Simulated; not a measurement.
GeSe:

```xyz
2
Lattice="0.0000 2.6913 2.6913 2.6913 0.0000 2.6913 2.6913 2.6913 0.0000" Properties=species:S:1:pos:R:3 pbc="T T T"
Se    2.6913    2.6913    2.6913
Ge    0.0000    0.0000    0.0000
```

Measurements of this composition are mostly on another form, of space group No. 62.

The cell isn't the ideal one: volume scaled by 0.88.

* Program: an electronic-structure code
* Task: relaxation of cell and atoms
* Functional: LDA
* Potentials or basis: built-in PAW
* Cutoff: 420 eV (not typed: the program's choice for these potentials)
* k mesh: 8 × 8 × 8
* Occupations: gaussian, width 0.1 eV
* Spin: spin-orbit coupling, no magnetisation

At the start: volume 19.49 Å³/atom.

Where does the relaxation end?

It ends after 5 steps and the volume is 20.99 Å³/atom (+7.7 %); space group Fm-3m (No. 225, to 0.05 Å).

Step by step:
| step | energy change (eV) | largest force (eV/Å) | volume (Å³) |
| --- | --- | --- | --- |
| 1 | 0.0000 | 0.0000 | 38.99 |
| 2 | -0.0476 | 0.0000 | 43.04 |
| 3 | -0.0534 | 0.0000 | 42.10 |
| 4 | -0.0535 | 0.0000 | 41.99 |
| 5 | -0.0540 | 0.0000 | 41.99 |

Final structure:
```
CELL_PARAMETERS angstrom
0.00000 2.75862 2.75862
2.75862 0.00000 2.75862
2.75862 2.75862 0.00000
ATOMIC_POSITIONS crystal
Se 0.50000 0.50000 0.50000
Ge 0.00000 0.00000 0.00000
```

Caveat: the plane-wave basis is chosen anew once the cell has moved, so the energies of steps on either side of that aren't comparable; the PAW data sets come from PBE, with cores solved anew for the run's functional, which leaves a small shift of forces and pressure.

Cost: the LDA cell relaxation with spin-orbit coupling behind this (2 atoms in its input) took 28 s (wall time) on one thread of Arm Neoverse V1, with a peak memory of 0.46 GiB. The command was `dft run input.yaml --threads 1 --pin off --max-ram 2560MiB --backend cpu --events-out ev --progress --plain --runs-dir out`. The host was shared with other jobs. The program was a development build.
